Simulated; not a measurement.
CaNi2:

```xyz
6
Lattice="0.0000 3.5627 3.5627 3.5627 0.0000 3.5627 3.5627 3.5627 0.0000" Properties=species:S:1:pos:R:3 pbc="T T T"
Ni    2.6720    2.6720    0.8907
Ni    2.6720    0.8907    2.6720
Ni    0.8907    2.6720    2.6720
Ni    0.8907    0.8907    0.8907
Ca    5.3440    5.3440    5.3440
Ca    3.5627    3.5627    3.5627
```

The cell is a database's computed one.

Base run:

| Quantity | Value |
| --- | --- |
| Program | unnamed code |
| Functional | RPBE |
| Potentials or basis | built-in PAW |
| Cutoff | 420 eV (not typed: the program's choice for these potentials) |
| k mesh | 7 × 7 × 7 |
| Occupations | fermi-dirac, width 0.05 eV |
| Spin | collinear spin, ferromagnetic start |
| Starting moments | [1.0, 1.0, 1.0, 1.0, 0.0, 0.0] μB |

Its results: band gap on the k mesh none (metal or under the smearing width); pressure 6.7 GPa; net moment 0.00 μB per cell.

**Question.** The run is repeated on the same cell with these changes: functional from RPBE to PBE. What comes out?

**Answer.** Band gap on the k mesh none (metal or under the smearing width); pressure 3.0 GPa; net moment 0.00 μB per cell.

PBE binds more tightly than RPBE, so the same cell stands under less pressure.

Caveats: the starting moments weren't kept; the PAW data sets come from PBE, with cores solved anew for the run's functional, which leaves a small shift of forces and pressure (some runs).

Wall time of the runs with 6 atoms in the input: PBE band structure, 56 s; RPBE band structure, 74 s. They ran on 2 threads of Intel Xeon at 2.5 GHz (Skylake/Cascade Lake). Launch command: `dft run input.yaml --threads 2 --pin off --max-ram 5632MiB --backend cpu --events-out ev --progress --plain --runs-dir out`. Each time covers all that its run computed. The hosts were shared with other jobs. The program was a development build.
